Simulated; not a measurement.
# NiPt: the effect of functional

Crystal: NiPt.

```
Pt Ni
1.0
     2.76309    0.00000    0.00000
     0.00000    2.76309    0.00000
     0.00000    0.00000    3.64850
Pt Ni
1 1
Direct
  0.00000 0.00000 0.00000
  0.50000 0.50000 0.50000
```

The cell comes from a database or a generator and needn't be the stable form of this composition.

The cell isn't the ideal one: volume scaled by 1.06.

Alike in all runs:

| Property | Result |
| --- | --- |
| Program | unnamed code |
| Task | single point |
| Potentials or basis | built-in PAW |
| k mesh | 10 × 10 × 8 |
| Occupations | fermi-dirac, width 0.05 eV |
| Spin | collinear spin, ferromagnetic start |
| Starting moments | [0.0, 1.0] μB |

```csv
functional,cutoff,pressure (GPa),moment (μB)
LDA,420 eV (not typed: the program's choice for these potentials),-22.3,1.09
PBEsol,420 eV (not typed: the program's choice for these potentials),?,?
r2SCAN,500 eV (not typed: the program's choice for these potentials),-11.8,1.42
```

**Question.** What does the run with functional PBEsol give?

**Answer.** Pressure -16.7 GPa; moment 1.15 μB.

Caveats: the PAW data sets come from PBE, with cores solved anew for the run's functional, which leaves a small shift of forces and pressure; the magnetic or orbital state may not be the lowest (some runs).

Wall time of the runs with 2 atoms in the input, where recorded: LDA single point, 15 s; PBEsol single point, 16 s. They ran on one thread of Intel Xeon at 2.3 GHz. Launch command: `dft run input.yaml --threads 1 --pin off --max-ram 3584MiB --backend cpu --events-out ev --progress --plain --runs-dir out`. This isn't a like-for-like benchmark. The hosts were shared with other jobs. The program was a development build.
